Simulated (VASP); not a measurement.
Crystal: MgAl2C2.

```
CELL_PARAMETERS angstrom
3.37700 0.00000 0.00000
-1.68850 2.92457 0.00000
0.00000 0.00000 5.81700
ATOMIC_POSITIONS crystal
Al 0.66667 0.33333 0.62270
Al 0.33333 0.66667 0.37730
Mg 0.00000 0.00000 0.00000
C 0.66667 0.33333 0.26540
C 0.33333 0.66667 0.73460
```

Program: VASP 6.6.1. Alike in all runs: task band structure; no spin polarisation; cell as given; k mesh 7 × 7 × 4; cutoff (eV) 520; smearing fermi-dirac 0.05 eV.

Task: Order these runs on this cell by their pressure, lowest first.
A. level PBEsol; potentials or basis VASP PAW PBE potentials, release 64 (Al, Mg, C)
B. level revPBE; potentials or basis VASP PAW PBE potentials, release 64 (Al, Mg, C)
C. level PBE; potentials or basis VASP PAW PBE potentials, release 64 (Al, Mg, C)
D. level LDA; potentials or basis VASP PAW LDA potentials, release 64 (Al, Mg, C)

Result: D (-3.7 GPa), A (0.6 GPa), C (2.9 GPa), B (5.1 GPa).

Caveats: the PAW data sets were made with another functional, which shifts forces and pressure a little (some runs).

Wall times with 5 atoms in the input: LDA band structure, 52 s; PBE band structure, 54 s; PBEsol band structure, 54 s; revPBE band structure, 57 s. They ran on one MPI rank of Intel Xeon Platinum 8488C (Sapphire Rapids). Each time covers all that its run computed. The hosts were shared with other jobs, which can slow a run.
